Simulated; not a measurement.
## RhO2

```
Rh O
1.0
     4.48900    0.00000    0.00000
     0.00000    4.48900    0.00000
     0.00000    0.00000    3.09000
Rh O
2 4
Direct
  0.00000 0.00000 0.00000
  0.50000 0.50000 0.50000
  0.30700 0.30700 0.00000
  0.19300 0.80700 0.50000
  0.69300 0.69300 0.00000
  0.80700 0.19300 0.50000
```

Atom numbers follow the list: Rh1, Rh2, O3, O4, O5, O6.

The cell comes from COD entry 1538934, which wasn't checked; take it as a given geometry.

Levels of theory: DFT, PBE, all-electron LAPW, scalar-relativistic; DFT, PBE, PAW with the program's default frozen-core files, scalar-relativistic.

For LAPW: a Γ-centred 6×6×9 k mesh, Fermi–Dirac smearing of 0.03 eV, basis error target 0.5 meV/atom, no spin polarisation. PAW takes a cutoff of 420 eV at this cell. The runs share mesh, smearing and spin set-up. Values come from LAPW unless marked.

| Property | Result |
| --- | --- |
| Löwdin charges (with 0.21 e of the cell spilling out of the atomic basis, so their sizes and signs hang on that basis) | Rh1 1.29, O3 -0.59 e |
| Density of states at the Fermi level (0.2 eV bin) | 4.04 states/eV per cell |
| Bader charges (from the PAW run) | Rh1 +1.62, O3 -0.81 e |
| Pressure at this cell | 5.89 GPa |
| Volume per atom | 70.0 bohr³ |

Question: Predict this quantity. Stress xx, yy, zz (compression positive).

Answer: 5.51, 5.51, 6.65 GPa.

Question: Give the computed value. Band gap.

Answer: none: bands cross the Fermi level, a metal.

Question: Largest force: what does the calculation give?

Answer: 0.081 eV/Å on O3.

Run times: of two timed runs behind this (inputs of 6 atoms), the shorter took 27 s of wall time and the longer 74 s, on 2 threads (processor not recorded). The program was a development build.
